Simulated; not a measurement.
An input and the part of its output that reports the observables at the nuclei.

The cell is a Materials Project structure (computed, not necessarily an observed phase), atoms as given.

```yaml
crystal:
  lattice:
    - [9.49823033, 0.0, 0.0]
    - [0.0, 5.64370944, 0.0]
    - [0.0, 0.0, 7.58931327]
  atoms:
    - { symbol: Rb, position: [0.81508888, 0.25, 0.84458439] }
    - { symbol: Rb, position: [0.18491112, 0.75, 0.15541561] }
    - { symbol: Rb, position: [0.68491112, 0.75, 0.34458439] }
    - { symbol: Rb, position: [0.31508888, 0.25, 0.65541561] }
    - { symbol: Mn, position: [0.94139658, 0.25, 0.30073164] }
    - { symbol: Mn, position: [0.05860342, 0.75, 0.69926836] }
    - { symbol: Mn, position: [0.55860342, 0.75, 0.80073164] }
    - { symbol: Mn, position: [0.44139658, 0.25, 0.19926836] }
    - { symbol: O, position: [0.08144053, 0.51846509, 0.81904768] }
    - { symbol: O, position: [0.91855947, 0.01846509, 0.18095232] }
    - { symbol: O, position: [0.41855947, 0.48153491, 0.31904768] }
    - { symbol: O, position: [0.58144053, 0.98153491, 0.68095232] }
    - { symbol: O, position: [0.91855947, 0.48153491, 0.18095232] }
    - { symbol: O, position: [0.08144053, 0.98153491, 0.81904768] }
    - { symbol: O, position: [0.58144053, 0.51846509, 0.68095232] }
    - { symbol: O, position: [0.41855947, 0.01846509, 0.31904768] }
    - { symbol: O, position: [0.32812397, 0.25, 0.04291591] }
    - { symbol: O, position: [0.67187603, 0.75, 0.95708409] }
    - { symbol: O, position: [0.17187603, 0.75, 0.54291591] }
    - { symbol: O, position: [0.82812397, 0.25, 0.45708409] }
    - { symbol: O, position: [0.59836072, 0.25, 0.12244781] }
    - { symbol: O, position: [0.40163928, 0.75, 0.87755219] }
    - { symbol: O, position: [0.90163928, 0.75, 0.62244781] }
    - { symbol: O, position: [0.09836072, 0.25, 0.37755219] }
kpoints:
  mp_grid: { grid: [3, 4, 3] }
scf:
  occupations: { method: fermi_dirac, width: 0.02 }
hamiltonian:
  xc: pbe
  pseudopotentials: { kind: paw }
output:
  forces: true
  stress: true
  populations: true
  efg:
    quadrupole_moments_barn: { Rb: 0.1335, Mn: 0.33, O: -0.02558 }
    contact_densities: true
```

```sh
dft run input.yaml --threads 1 --pin off --max-ram 2560MiB --backend cpu --events-out ev --progress --plain --runs-dir out
```

Of the output, the block on the nuclei alone is shown; the set-up, the SCF iterations, energies, forces and stress are cut. One atom of each set with nearly equal values is shown.

```
--- PAW observables at the nuclei: V_zz in 10²¹ V/m², potentials from the cell's mean, atoms counted from 1 ---
  atom   1  Rb V_zz =    +2.444863   η = 0.8960   by run symmetry: allowed   C_q = +7.8921 MHz
            electrostatic potential = -5304.615969 V   contact ρ = 361968.117371 e/Å³
  atom   5  Mn V_zz =    -0.556125   η = 0.3722   by run symmetry: allowed   C_q = -4.4375 MHz
            electrostatic potential = -3020.837215 V   contact ρ = 87831.202273 e/Å³
  atom   9  O  V_zz =    +4.698961   η = 0.1548   by run symmetry: allowed   C_q = -2.9064 MHz
            electrostatic potential = -618.516740 V   contact ρ = 2161.572751 e/Å³
  atom  17  O  V_zz =    +4.328745   η = 0.1391   by run symmetry: allowed   C_q = -2.6774 MHz
            electrostatic potential = -618.490502 V   contact ρ = 2161.721715 e/Å³
  atom  21  O  V_zz =    +4.237002   η = 0.1026   by run symmetry: allowed   C_q = -2.6207 MHz
            electrostatic potential = -618.474152 V   contact ρ = 2161.683185 e/Å³
```

Hardware: 1 thread of Intel Xeon Platinum 8375C CPU @ 2.90GHz (Ice Lake) (x86_64; 44 cores open to the job, memory cap 2.5 GiB, no GPU), a shared host with a load of 0.4 a core. Wall time 54 s, CPU time 54 s, peak memory 0.95 GiB.

The largest force is 0.3 eV/Å, so the atoms aren't at the calculated equilibrium and relaxing them would move these values. Without spin–orbit coupling (the program notes it for Rb) the gradients can shift by some per cent, and by up to a factor of two, as the program warns.
